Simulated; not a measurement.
**TePb: from pressures at one cell to lattice constants**

```
Te Pb
1.0
     4.00229    0.00000    0.00000
     0.00000    4.00229    0.00000
     0.00000    0.00000    4.00229
Te Pb
1 1
Direct
  0.50000 0.50000 0.50000
  0.00000 0.00000 0.00000
```

Structure from Materials Project entry mp-20943 (possibly hypothetical), not relaxed further.

Spin–orbit coupling is left out, though it moves levels of the heavy atoms by tenths of an eV or more.

All-electron LAPW, scalar-relativistic.

Sampling and basis: a Γ-centred 10×10×10 k mesh, Fermi–Dirac smearing of 0.08 eV, basis error target 1 meV/atom, no spin polarisation.

With PBE, a Birch–Murnaghan fit over five volumes gives V0 = 31.87 Å³/atom, B0 = 40.3 GPa and B0′ = 4.35. At the listed cell (32.05 Å³/atom) the functionals give these pressures:

```json
{"functional": "PBE", "P (GPa)": "-0.23"}
{"functional": "LDA", "P (GPa)": "-4.12"}
{"functional": "PBEsol", "P (GPa)": "-2.88"}
{"functional": "r²SCAN", "P (GPa)": "-0.45"}
```

Task: Taking the stiffness at this cell, B = B0 + B0′P = 39.3 GPa, to hold for all functionals, estimate each one's zero-pressure volume for this shape.

Result: Murnaghan's form from the cell, V0 = V (1 − B0′P/B)^(−1/B0′), gives PBEsol 30.08, r²SCAN 31.70 Å³/atom, against 31.87 for PBE; in length, PBEsol -1.9 %, r²SCAN -0.2 % from PBE. Each functional's own stiffness differs, by 20 to 30 % at times, and the shifts of volume are uncertain by as much. LDA lies too far from zero pressure for this estimate.

Time and hardware: 8 timed runs behind this (inputs of 2 atoms) took 15 to 32 s of wall time each (median 17 s), on one thread of Arm Neoverse V1 or Arm Neoverse V2. Launch command: `dft run input.yaml --threads 1 --pin off --max-ram 2048MiB --backend cpu --events-out ev --progress --plain --runs-dir out`. The hosts were shared, so the times are rough. The program was a development build.
